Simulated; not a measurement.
## Migration of Li in Si

Method: DFT PBEsol, scalar-relativistic, plane waves, PAW. Settings: 420 eV cutoff, 3×3×3 k-mesh, Gaussian smearing of 0.02 eV, no spin polarisation.

In a supercell of 16 host sites with charge +1, interstitial Li hops to an equivalent place, moving 2.34 Å between the relaxed ends. Climbing-image nudged elastic band at fixed cell with images 0 (start) to 4 (end), the path measured over all atoms, converged to 0.05 eV/Å; the order of the saddle wasn't checked, and the small cell leaves errors of about a tenth of an eV.

Command:

```bash
dft run input.yaml --threads 4 --pin off --max-ram 10240MiB --backend cpu --events-out ev --progress --plain --runs-dir out
```

Input:

```yaml
crystal:
  lattice:
    - [0.0, 5.4338342048, -5.4338342048]
    - [5.4338342048, 5.4338342048, 0.0]
    - [5.4338342048, 0.0, -5.4338342048]
  atoms:
    - { symbol: Si, position: [0.1265703944, 0.1266367615, 0.1266526949] }
    - { symbol: Si, position: [0.1265156849, 0.6168983287, 0.1266081085] }
    - { symbol: Si, position: [0.6166221345, 0.1266548599, 0.1266693125] }
    - { symbol: Si, position: [0.6250227238, 0.6250357235, 0.1214680904] }
    - { symbol: Si, position: [0.1264976297, 0.1265710291, 0.6169721005] }
    - { symbol: Si, position: [0.1215861503, 0.6249948118, 0.6249952587] }
    - { symbol: Si, position: [0.6250145055, 0.1214962048, 0.6250245792] }
    - { symbol: Si, position: [0.6249854945, 0.6250051882, 0.6250047413] }
    - { symbol: Si, position: [0.2512060389, 0.7471384271, 0.2511764932] }
    - { symbol: Si, position: [0.2489590679, 0.2492425181, 0.2493195667] }
    - { symbol: Si, position: [0.747008694, 0.7471476385, 0.2511866664] }
    - { symbol: Si, position: [0.7470430248, 0.2512215741, 0.2512098408] }
    - { symbol: Si, position: [0.2511645884, 0.7470975139, 0.7471357171] }
    - { symbol: Si, position: [0.2511967749, 0.2511753027, 0.7471615337] }
    - { symbol: Si, position: [0.7491966406, 0.7491077325, 0.7490799786] }
    - { symbol: Si, position: [0.7469967911, 0.2511865028, 0.7471694829] }
    - { symbol: Li, position: [-0.0011057154, -0.0007196412, -0.0006257301] }
total_charge: 1
basis:
  ecutwfc: 420
  xc_grid: 2
kpoints:
  mp_grid: { grid: [3, 3, 3], shift: [0.0, 0.0, 0.0] }
hamiltonian:
  xc: pbesol
scf:
  occupations: { method: gaussian, width: 0.02 }
output:
  forces: true
neb:
  images: 3
  f_tol: 0.05
  max_iterations: 70
  order_check: false
  final_atoms:
    - { symbol: Si, position: [0.1259200214, 0.1223843517, 0.1258922675] }
    - { symbol: Si, position: [0.1278642829, 0.6203978195, 0.1279024861] }
    - { symbol: Si, position: [0.6238235068, 0.1245209592, 0.1278615729] }
    - { symbol: Si, position: [0.6238133336, 0.6203429989, 0.1278523615] }
    - { symbol: Si, position: [0.1278384663, 0.1245336113, 0.6238246973] }
    - { symbol: Si, position: [0.1278305171, 0.6203527769, 0.6238134972] }
    - { symbol: Si, position: [0.6237901592, 0.1244744396, 0.6237784259] }
    - { symbol: Si, position: [0.6256804333, 0.6225211527, 0.6257574819] }
    - { symbol: Si, position: [0.2499952587, 0.749995424, 0.2499948118] }
    - { symbol: Si, position: [0.2500047413, 0.2465762208, 0.2500051882] }
    - { symbol: Si, position: [0.7483918915, 0.7450221221, 0.2581016713] }
    - { symbol: Si, position: [0.7535319096, 0.2465265377, 0.2499642765] }
    - { symbol: Si, position: [0.2580278995, 0.7450407594, 0.7484289709] }
    - { symbol: Si, position: [0.2499754208, 0.2465352895, 0.7535037952] }
    - { symbol: Si, position: [0.7483306875, 0.7449463069, 0.7483451401] }
    - { symbol: Si, position: [0.7483473051, 0.2548598508, 0.7483632385] }
    - { symbol: Li, position: [-0.1243742699, -0.1274510868, -0.1242803588] }
```

Course of the band:

```json
{"iteration": "1", "largest band force (eV/Å)": "0.831", "climbing image": "none", "energies over image 0 (eV)": "0.000 0.427 0.804 0.426 0.000"}
{"iteration": "2", "largest band force (eV/Å)": "0.237", "climbing image": "2", "energies over image 0 (eV)": "0.000 0.305 0.621 0.305 0.000"}
{"iteration": "3", "largest band force (eV/Å)": "0.055", "climbing image": "2", "energies over image 0 (eV)": "0.000 0.256 0.578 0.255 0.000"}
{"iteration": "4", "largest band force (eV/Å)": "0.016", "climbing image": "2", "energies over image 0 (eV)": "0.000 0.253 0.577 0.252 0.000"}
```

Final band:

| image | path (Å) | E − E(0) (eV) | Li x (Å) | Li y (Å) | Li z (Å) | force on Li (eV/Å) |
| --- | --- | --- | --- | --- | --- | --- |
| 0 | 0.00 | 0.000 | -0.007 | -0.010 | 0.009 | 0.00 |
| 1 | 0.63 | 0.253 | -0.316 | -0.317 | 0.312 | 0.71 |
| 2 | 1.27 | 0.577 | -0.688 | -0.689 | 0.679 | 0.00 |
| 3 | 1.90 | 0.252 | -1.061 | -1.061 | 1.047 | 0.71 |
| 4 | 2.54 | 0.000 | -1.368 | -1.368 | 1.351 | 0.00 |

Barrier 0.58 eV. Time: 2.8 min on 4 threads of Arm Neoverse N1 (shared host), peak memory 1.4 GiB.